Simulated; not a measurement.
The system is TiNi.

```
Ni Ti
1.0
     2.98807    0.00000    0.00000
     0.00000    2.98807    0.00000
     0.00000    0.00000    2.98807
Ni Ti
1 1
Cartesian
  0.0000 0.0000 0.0000
  1.4940 1.4940 1.4940
```

The cell comes from a database or a generator and needn't be the stable form of this composition.

```yaml
Program: an electronic-structure code
Task: relaxation of cell and atoms
Functional: PBEsol
Dispersion: D3(BJ)
Potentials_or_basis: all-electron LAPW, scalar-relativistic
Basis_error_allowed: 0.001 eV/atom
k_mesh: 9 × 9 × 9
Occupations: fermi-dirac, width 0.05 eV
Spin: collinear spin, ferromagnetic start
Starting_moments: "[1.0, 1.0] μB"
```

At the start: volume 13.34 Å³/atom.

Task: Where does the relaxation end?

Result: Over 4 steps the energy falls by 22.8 meV/atom and the volume is 12.61 Å³/atom (-5.5 %); space group Pm-3m (No. 221, to 0.05 Å); moment 0.00 μB per cell.

Step by step:
| step | energy change (eV) | largest force (eV/Å) | volume (Å³) |
| --- | --- | --- | --- |
| 1 | 0.0000 | 0.0000 | 26.68 |
| 2 | -0.0456 | 0.0000 | 25.23 |
| 3 | -0.0456 | 0.0000 | 25.22 |
| 4 | -0.0456 | 0.0000 | 25.22 |

Final structure:
```
Ni Ti
1.0
     2.93244    0.00000    0.00000
     0.00000    2.93244    0.00000
     0.00000    0.00000    2.93244
Ni Ti
1 1
Direct
  0.00000 0.00000 0.00000
  0.50000 0.50000 0.50000
```

Caveat: the starting moments weren't kept.

The PBEsol+D3(BJ) cell relaxation behind this (2 atoms in its input) took 34 s of wall time on 2 threads of Arm Neoverse V1, with a peak memory of 0.44 GiB. Launch command: `dft run input.yaml --threads 2 --pin off --max-ram 6144MiB --backend cpu --events-out ev --progress --plain --runs-dir out`. The host was shared with other jobs. The program was a development build.
